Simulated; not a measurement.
# How the functional moves the response of BaS (Fm-3m) (r²SCAN, LDA and PBEsol)

```xyz
2
Lattice="0.0000 3.2127 3.2127 3.2127 0.0000 3.2127 3.2127 3.2127 0.0000" Properties=species:S:1:pos:R:3 pbc="T T T"
Ba    0.0000    0.0000    0.0000
S     3.2127    3.2127    3.2127
```

This cell (33.16 Å³ an atom) was relaxed by PAW under r²SCAN, and each functional gets its own cell relaxed so. Quantity: elastic moduli (Hill averages, relaxed ions; θ_D from sound speeds over directions).

Runs: (1) r²SCAN, all-electron LAPW, scalar-relativistic; k mesh 6×6×6, strains of ±0.005, fixed occupations, basis error target 1 meV/atom. (2) LDA, all-electron LAPW, scalar-relativistic; k mesh 8×8×8, strains of ±0.005, fixed occupations, basis error target 1 meV/atom. (3) PBEsol, all-electron LAPW, scalar-relativistic; k mesh 6×6×6, strains of ±0.008, fixed occupations, basis error target 1 meV/atom.

Under r²SCAN: B = 44.5 GPa, G = 26.0 GPa, C11 = 98.4 GPa, C44 = 19.2 GPa, ν = 0.256, θ_D = 251 K.

Task: Which way does LDA move the volume, and by how much?

Result: a = 6.271 Å, 30.83 Å³ an atom: 7.0 % smaller.

Task: What does LDA give for these quantities?

Result: 

| quantity | r²SCAN | LDA | change |
| --- | --- | --- | --- |
| B | 44.5 GPa | 50.8 GPa | +14 % |
| G | 26.0 GPa | 27.5 GPa | +6 % |
| C11 | 98.4 GPa | 116 GPa | +18 % |
| C44 | 19.2 GPa | 18.3 GPa | -4 % |
| ν | 0.256 | 0.271 | +6 % |
| θ_D | 251 K | 253 K | under 1 % |

Task: Which way does PBEsol move the volume, and by how much?

Result: a = 6.333 Å, 31.74 Å³ an atom: 4.3 % smaller.

Task: What does PBEsol give for these quantities?

Result: 

```json
{"quantity": "B", "r²SCAN": "44.5 GPa", "PBEsol": "46.5 GPa", "change": "+4 %"}
{"quantity": "G", "r²SCAN": "26.0 GPa", "PBEsol": "26.0 GPa", "change": "under 1 %"}
{"quantity": "C11", "r²SCAN": "98.4 GPa", "PBEsol": "104 GPa", "change": "+6 %"}
{"quantity": "C44", "r²SCAN": "19.2 GPa", "PBEsol": "18.3 GPa", "change": "-4 %"}
{"quantity": "ν", "r²SCAN": "0.256", "PBEsol": "0.264", "change": "+3 %"}
{"quantity": "θ_D", "r²SCAN": "251 K", "PBEsol": "249 K", "change": "under 1 %"}
```

Wall-clock times with 2 atoms in the input: PBEsol elastic-constant run, 25 s on one thread of Intel Xeon Platinum 8559C (Emerald Rapids); r2SCAN elastic-constant run, 42 s on one thread of Intel Xeon Platinum 8488C (Sapphire Rapids); LDA elastic-constant run, 47 s on one thread of Arm Neoverse V2. Launch command: `dft run input.yaml --threads 1 --pin off --max-ram 2560MiB --backend cpu --events-out ev --progress --plain --runs-dir out`. The times give a sense of scale, and aren't a controlled comparison. The hosts were shared, and the program was a development build.
